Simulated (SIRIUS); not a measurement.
# CaTiF6 (P1) in SIRIUS: further runs, part 2 of 2

SIRIUS 7.12.0. Earlier steps stand in the parts before.

## Step 3: Single point, PBE (all atoms moved at random, sigma 0.4 Å a component)

Contents of sirius.json:

```json
{
  "control": {
    "processing_unit": "cpu",
    "verbosity": 2,
    "num_bands_to_print": 44,
    "print_forces": true,
    "print_stress": true
  },
  "parameters": {
    "electronic_structure_method": "pseudopotential",
    "xc_functionals": ["XC_GGA_X_PBE", "XC_GGA_C_PBE"],
    "gk_cutoff": 9.2,
    "pw_cutoff": 18.4,
    "ngridk": [6, 6, 6],
    "shiftk": [0, 0, 0],
    "smearing": "fermi_dirac",
    "smearing_width": 0.0018374661,
    "num_bands": 44,
    "num_mag_dims": 0,
    "num_dft_iter": 100,
    "energy_tol": 1e-08,
    "density_tol": 1e-06
  },
  "iterative_solver": {
    "type": "davidson",
    "min_tolerance": 1e-10
  },
  "mixer": {
    "type": "anderson",
    "beta": 0.7,
    "max_history": 8
  },
  "settings": {
    "tol_ne": 1e-10,
    "pseudo_grid_cutoff": 6.5
  },
  "unit_cell": {
    "lattice_vectors": [
      [5.452803674361, 3.148177672196, 8.904389499237],
      [-5.452803674361, 3.148177672196, 8.904389499237],
      [0.0, -6.296355325496, 8.904389499237]
    ],
    "atom_coordinate_units": "lattice",
    "atom_types": ["Ca", "Ti", "F"],
    "atom_files": {
      "Ca": "Ca.json",
      "Ti": "Ti.json",
      "F": "F.json"
    },
    "atoms": {
      "Ca": [
        [0.60526848, 0.56690596, 0.48923898]
      ],
      "Ti": [
        [0.99598935, 0.07416856, 0.92608673]
      ],
      "F": [
        [0.20076344, 0.68265409, 0.20573287],
        [0.14871439, 0.25852918, 0.83804276],
        [0.78980635, 0.17381049, 0.21755535],
        [0.83502741, 0.31321747, 0.71586436],
        [0.18626246, 0.6828931, 0.8347162],
        [0.73816813, 0.74782116, 0.27276274]
      ]
    }
  }
}
```

Potentials or basis: PseudoDojo 0.4.1 PBE standard (scalar relativistic).

Run with:

```console
upf_to_json Ca.upf
upf_to_json Ti.upf
upf_to_json F.upf
OMP_NUM_THREADS=4 sirius.scf --input=sirius.json --output=out.json --task=0
```

Standard output:

```text
[info] SIRIUS version : 7.12.0
[info] number of MPI ranks           : 1
[info] MPI grid                      : 1 1
[info] maximum number of OMP threads : 4
[fft] FFT context for density and potential
[fft] =====================================
[fft]   comm size                             : 1
[fft]   plane wave cutoff                     : 18.4
[fft]   grid size                             : 72 72 72   total : 373248
[fft]   grid limits                           : -35 36   -35 36   -35 36
[fft]   number of G-vectors within the cutoff : 48177
[fft]   local number of G-vectors             : 48177
[fft]   number of G-shells                    : 8610
[fft] FFT context for coarse grid
[fft] =====================================
[fft]   comm size                             : 1
[fft]   plane wave cutoff                     : 18.4
[fft]   grid size                             : 72 72 72   total : 373248
[fft]   grid limits                           : -35 36   -35 36   -35 36
[fft]   number of G-vectors within the cutoff : 48177
[fft]   local number of G-vectors             : 48177
[fft]   number of G-shells                    : 8610
[unit cell] lattice vectors
[unit cell]   a1 :       5.4528036744      3.1481776722      8.9043894992
[unit cell]   a2 :      -5.4528036744      3.1481776722      8.9043894992
[unit cell]   a3 :       0.0000000000     -6.2963553255      8.9043894992
[unit cell] reciprocal lattice vectors
[unit cell]   b1 :       0.5761426307      0.3326361033      0.2352092864
[unit cell]   b2 :      -0.5761426307      0.3326361033      0.2352092864
[unit cell]   b3 :       0.0000000000     -0.6652722065      0.2352092871
[unit cell] unit cell volume :       917.13759060 [a.u.^3]
[unit cell] 1/sqrt(omega)    :         0.03302043
[unit cell] MT volume        :         0.00000000 ( 0.00%)
[unit cell] IT volume        :       917.13759060 (100.00%)
[unit cell] number of atom types : 3
[unit cell] type id : 0 symbol : Ca mt_radius :  17.650000 num_atoms : 1
[unit cell] type id : 1 symbol : Ti mt_radius :  15.850000 num_atoms : 1
[unit cell] type id : 2 symbol :  F mt_radius :   8.310000 num_atoms : 6
[... 504 lines left out ...]
[ground_state]   -33.932911 2484.051729   80.257985
[ground_state]    12.291981   80.257985 2391.742594
[ground_state] === stress_total ===
[ground_state]  -213.964058  143.176475 -112.029628
[ground_state]   143.176475 -868.401825 -248.189199
[ground_state]  -112.029628 -248.189199 -430.347288
[ground_state] ==== total Forces in Ha/bohr =====
[ground_state] atom:    0, force:       0.0053912     -0.7414619     -0.3779117
[ground_state] atom:    1, force:       0.2862386     -0.3211512     -0.1928401
[ground_state] atom:    2, force:      -0.0090768      0.0047966      0.0420548
[ground_state] atom:    3, force:       0.0221812      0.2255055      0.2965963
[ground_state] atom:    4, force:      -0.0538776     -0.0678575      0.0352161
[ground_state] atom:    5, force:      -0.1005404      0.0763946     -0.0780500
[ground_state] atom:    6, force:      -0.0406155      0.0371203     -0.0035350
[ground_state] atom:    7, force:      -0.1097013      0.7866516      0.2784685
[ground_state] ==== ultrasoft contribution from Qij =====
[ground_state] atom:    0, force:       0.0000000      0.0000000      0.0000000
[ground_state] atom:    1, force:       0.0000000      0.0000000      0.0000000
[ground_state] atom:    2, force:       0.0000000      0.0000000      0.0000000
[ground_state] atom:    3, force:       0.0000000      0.0000000      0.0000000
[ground_state] atom:    4, force:       0.0000000      0.0000000      0.0000000
[ground_state] atom:    5, force:       0.0000000      0.0000000      0.0000000
[ground_state] atom:    6, force:       0.0000000      0.0000000      0.0000000
[ground_state] atom:    7, force:       0.0000000      0.0000000      0.0000000
[ground_state] ==== non-local contribution from Beta-projector =====
[ground_state] atom:    0, force:      -0.0857443      0.2909911      0.0432262
[ground_state] atom:    1, force:       0.0002863      0.0744922      0.1063653
[ground_state] atom:    2, force:      -0.2423902      0.1530449      0.1362907
[ground_state] atom:    3, force:       0.1749839     -0.3657545     -0.5964211
[ground_state] atom:    4, force:       0.2344945      0.3866815     -0.2832088
[ground_state] atom:    5, force:       0.3534767     -0.2721744      0.0693252
[ground_state] atom:    6, force:      -0.2680466      0.2997250      0.1306828
[ground_state] atom:    7, force:      -0.0850794     -0.1632297     -0.0901665
[ground_state] ==== contribution from local potential =====
[ground_state] atom:    0, force:       1.7540863      5.1157204      5.4724212
[ground_state] atom:    1, force:      -5.3408140      1.4814948      4.5954259
[ground_state] atom:    2, force:      -4.1674849      1.6976775     -3.0865454
[ground_state] atom:    3, force:      -1.6053782     -6.5326392     -8.7077631
[ground_state] atom:    4, force:       4.4326985      6.2237071     -4.1635316
[ground_state] atom:    5, force:       3.4511203     -2.6113949      3.3731314
[ground_state] atom:    6, force:      -1.2023572     -0.6119014      3.0009893
[ground_state] atom:    7, force:       2.5858950     -5.1257744      0.0083436
[ground_state] ==== contribution from core density =====
[ground_state] atom:    0, force:       0.0040629     -0.0090255     -0.0003549
[ground_state] atom:    1, force:      -0.0006922     -0.0007537     -0.0036222
[ground_state] atom:    2, force:       0.0055358     -0.0035485     -0.0049999
[ground_state] atom:    3, force:      -0.0039166      0.0006824      0.0032136
[ground_state] atom:    4, force:      -0.0028863     -0.0059054      0.0044486
[ground_state] atom:    5, force:      -0.0039297      0.0031016      0.0009044
[ground_state] atom:    6, force:       0.0076107     -0.0081834     -0.0028005
[ground_state] atom:    7, force:       0.0044686     -0.0170353     -0.0053557
[ground_state] ==== Ewald forces from ions =====
[ground_state] atom:    0, force:      -1.6670136     -6.1391477     -5.8932042
[ground_state] atom:    1, force:       5.6274588     -1.8763844     -4.8910095
[ground_state] atom:    2, force:       4.3952625     -1.8423774      2.9973093
[ground_state] atom:    3, force:       1.4564921      7.1232168      9.5975669
[ground_state] atom:    4, force:      -4.7181842     -6.6723406      4.4775078
[ground_state] atom:    5, force:      -3.9012075      2.9568623     -3.5214109
[ground_state] atom:    6, force:       1.4221775      0.3574801     -3.1324065
[ground_state] atom:    7, force:      -2.6149855      6.0926909      0.3656470
[~DFT_ground_state] local op. applied: 218372
[~DFT_ground_state] evp. work count: 19788.4
[~DFT_ground_state] number of iterative solver steps: 8334
```

Wall time 12 min (4 threads of AMD EPYC 7R32 (Zen 2), shared host); peak memory 5.2 GiB.

Results:

```
Free energy            : -6690.6680 eV
Pressure               : 50.4 GPa
Largest force          : 43.280 eV/Å
Band gap on the k mesh : 2.73 eV
```

Forces in eV/Å, atoms in the order of the input:
```
Ca    0.277 -38.128 -19.433
Ti   14.719 -16.514  -9.916
F    -0.467   0.247   2.163
F     1.141  11.596  15.252
F    -2.770  -3.489   1.811
F    -5.170   3.928  -4.013
F    -2.089   1.909  -0.182
F    -5.641  40.451  14.319
```

Caveat: the pressure on the cell as given is tens of GPa; forces of over 1 eV/Å show positions far from the minimum, so gaps and moduli don't describe the material at rest. A k mesh can miss the band edges.
